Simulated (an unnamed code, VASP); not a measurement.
## TaN, level by level in two programs

```
Ta N
1.0
     2.87802    0.00000    0.00000
    -1.43901    2.49244    0.00000
     0.00000    0.00000    2.82415
Ta N
1 1
Direct
  0.00000 0.00000 0.50000
  0.66667 0.33333 0.00000
```

Change from the starting cell: volume scaled by 0.94.

Single points on this cell with VASP 6.6.1 and the unnamed code. Each row is one pair of runs. Alike in all rows: spin: off; k mesh: 10 × 10 × 9; smearing: fermi-dirac, width 0.05 eV; VASP's potentials, cutoff: VASP PAW PBE potentials, release 64 (Ta_pv, N), 520 eV.

```csv
level,"unnamed code's potentials, cutoff","gap on the k mesh at the Fermi level (eV), VASP","gap on the k mesh at the Fermi level (eV), the unnamed code","pressure (GPa), VASP","pressure (GPa), the unnamed code","largest component of the traceless stress (GPa), VASP","largest component of the traceless stress (GPa), the unnamed code"
PBE,"unnamed-code PAW, 420 eV",none,none,31.0,30.0,2.81,2.65
r2SCAN,"unnamed-code PAW, 500 eV",none,none,27.3,25.2,2.59,2.39
PBEsol,"unnamed-code PAW, 420 eV",none,?,20.5,?,1.86,?
```

**Question.** Fill in what the unnamed code gave in row 3.

**Answer.** gap on the k mesh at the Fermi level (eV): none; pressure (GPa): 19.4; largest component of the traceless stress (GPa): 1.69.

A gap of «none» marks a metal or a gap that the smearing closes.

Caveats: the PAW data sets were made with another functional, which shifts forces and pressure a little (VASP); the pressure holds a Pulay correction of +0.5 GPa for the finite cutoff (unnamed code); the PAW data sets come from PBE, with cores solved anew for the run's functional, which leaves a small shift of forces and pressure (unnamed code).

Wall times: PBE single point in the unnamed code, 1.7 s on one thread; PBEsol single point in the unnamed code, 2.7 s on one thread; r2SCAN single point in the unnamed code, 3 s on 2 threads. They ran on various AMD EPYC, Arm Neoverse and Intel Xeon processors. Each time covers all that its run computed. The hosts were shared, and the unnamed code was a development build.
